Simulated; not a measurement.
Crystal: SrPb.

```
Pb Sr
1.0
     2.50900   -6.11500    0.00000
     2.50900    6.11500    0.00000
     0.00000    0.00000    4.64800
Pb Sr
2 2
Direct
  0.42200 0.57800 0.25000
  0.57800 0.42200 0.75000
  0.13200 0.86800 0.25000
  0.86800 0.13200 0.75000
```

Base run:

```yaml
Program: an electronic-structure code
Functional: LDA
Potentials_or_basis: all-electron LAPW, scalar-relativistic
Cutoff: 209 eV (chosen from the basis error)
Basis_error_allowed: 0.002 eV/atom
k_mesh: 6 × 6 × 6
Occupations: fermi-dirac, width 0.05 eV
Spin: no spin polarisation
```

Its results: pressure -1.1 GPa; largest force 0.535 eV/Å.

**Question.** The run is repeated on the same cell with these changes: functional from LDA to PBEsol. What comes out?

**Answer.** Pressure 0.3 GPa; largest force 0.614 eV/Å.

PBEsol binds less tightly than LDA, so the same cell stands under more pressure.

Wall-clock times with 4 atoms in the input: LDA band structure, 3 min; PBEsol band structure, 3.2 min. They ran on 2 threads of Intel Xeon at 2.5 GHz (Skylake/Cascade Lake). This isn't a like-for-like benchmark. The hosts were shared, and the program was a development build.
